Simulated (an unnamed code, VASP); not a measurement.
**MnS (Rambergite) in VASP and in the unnamed code**

```
CELL_PARAMETERS angstrom
3.46058 0.00000 0.00000
-1.73029 2.99695 0.00000
0.00000 0.00000 5.98653
ATOMIC_POSITIONS crystal
Mn 0.33333 0.66667 0.00967
Mn 0.66667 0.33333 0.50967
S 0.33333 0.66667 0.37533
S 0.66667 0.33333 0.87533
```

Alike in both runs: functional PBE; k mesh 10 × 10 × 6; occupations gaussian, width 0.05 eV; no spin polarisation.

The unnamed code relaxed the structure, and its values are those at the end. VASP's run is a single point on that final structure, the one shown.

```csv
,VASP,unnamed code
version,VASP 6.6.1,unnamed code
potentials or method,"VASP PAW PBE potentials, release 64 (Mn_pv, S)","scalar-relativistic, plane waves, PAW"
plane-wave cutoff (eV),520,420
valence electrons in the cell,38,42
```

```tsv
	VASP	unnamed code	unnamed code less VASP
gap on the k mesh at the Fermi level (eV)	none	none	-
pressure (GPa)	0.1	0.0	-0.14
```

A gap of «none» marks a metal or a gap that the smearing closes. The two sets of potentials don't hold the same shells in valence.

Caveats: the run has no spin polarisation; semilocal functionals often make such compounds metallic where correlation or magnetic order opens a gap, which also shifts bond lengths. Spin polarisation is off, so any magnetic state and its effect on volume and gap are missing.

How long it took:

|  | VASP | unnamed code |
| --- | --- | --- |
| wall time | not given | 178 s |
| run on | 1 core | 1 thread |
| processor | Intel Xeon Platinum 8259CL (Skylake/Cascade Lake) | Arm Neoverse N1 |
| launch command | `mpirun -np 1 vasp_std > vasp.out` | `dft run input.yaml --threads 1 --pin off --max-ram 2560MiB --backend cpu --events-out ev --progress --plain --runs-dir out` |

Each run was timed once on a host shared with other jobs, which can slow it. The unnamed code's time covers its whole relaxation, of 8 steps. The unnamed code was a development build.
